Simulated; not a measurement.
Write the native input for the program that does the following.

```yaml
Task: single point
Functional: HSE06
Potentials_or_basis: all-electron PAW datasets made for the crystal
Cutoff: 430 eV (chosen from the basis error)
k_mesh: 8 × 8 × 8
Occupations: fermi-dirac, width 0.05 eV
Spin: no spin polarisation
```

SiC (Moissanite 3C):

```
CELL_PARAMETERS angstrom
0.00000 2.17900 2.17900
2.17900 0.00000 2.17900
2.17900 2.17900 0.00000
ATOMIC_POSITIONS crystal
Si 0.00000 0.00000 0.00000
C 0.75000 0.75000 0.75000
```

These files were run (other wordings do the same):

input.yaml

```yaml
crystal:
  lattice:
    - [0.0, 2.179, 2.179]
    - [2.179, 0.0, 2.179]
    - [2.179, 2.179, 0.0]
  atoms:
    - { symbol: Si, position: [0.0, 0.0, 0.0] }
    - { symbol: C, position: [0.75, 0.75, 0.75] }
kpoints:
  mp_grid: { grid: [8, 8, 8] }
scf:
  occupations: { method: fermi_dirac, width: 0.05 }
hamiltonian:
  xc: hse06
  pseudopotentials: { kind: all_electron, datasets: crystal }
output:
  forces: true
  stress: true
```

Potentials or basis: all-electron PAW datasets made for the crystal.

The run is started by

```console
$ dft run input.yaml --threads 1 --pin off --max-ram 3072MiB --backend cpu --events-out ev --progress --plain --runs-dir out
```

Results of the run:

The pressure is -1.5 GPa and the band gap on the k mesh is 2.23 eV, indirect (least direct gap 5.72 eV).

Wall time 6.3 min on 1 thread of Intel(R) Xeon(R) Platinum 8259CL CPU @ 2.50GHz (Skylake/Cascade Lake), on a shared host, peak memory 0.86 GiB.
